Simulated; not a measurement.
Here is a calculation.

File input:

```
crystal:
  lattice:
    - [3.192, 0.0, 0.0]
    - [0.0, 3.192, 0.0]
    - [0.0, 0.0, 3.192]
  atoms:
    - { symbol: Pt, position: [0.0, 0.0, 0.0] }
    - { symbol: Ti, position: [0.5, 0.5, 0.5] }
hamiltonian:
  xc: r2scanh
  pseudopotentials: { kind: paw }
kpoints:
  mp_grid: { grid: [4, 4, 4] }
scf:
  occupations: { method: fermi_dirac, width: 0.05 }
output:
  forces: true
  stress: true
  eigenvalues: true
  write_density: true
  write_potential: true
  elf: true
  volumetric_format: npy
```

Question: Estimate the pressure.

Answer: -5.9 GPa.

Question: Predict the band gap on the k mesh.

Answer: None (metal or under the smearing width).

Caveat: the k mesh is coarse (spacing up to 0.49 Å⁻¹), so the values aren't converged, least of all with exact exchange; the PAW data sets come from PBE, with cores solved anew for the run's functional, which leaves a small shift of forces and pressure; the thresholds are loose for stress. Spin-orbit coupling is left out, which matters for the levels of Pt.

Time and hardware: the r2SCANh single point behind this (2 atoms in its input) took 87 s (wall time) on one NVIDIA H100 GPU, with 2 threads of AMD EPYC 7R13 (Zen 3). The host was shared, and the program was a development build.
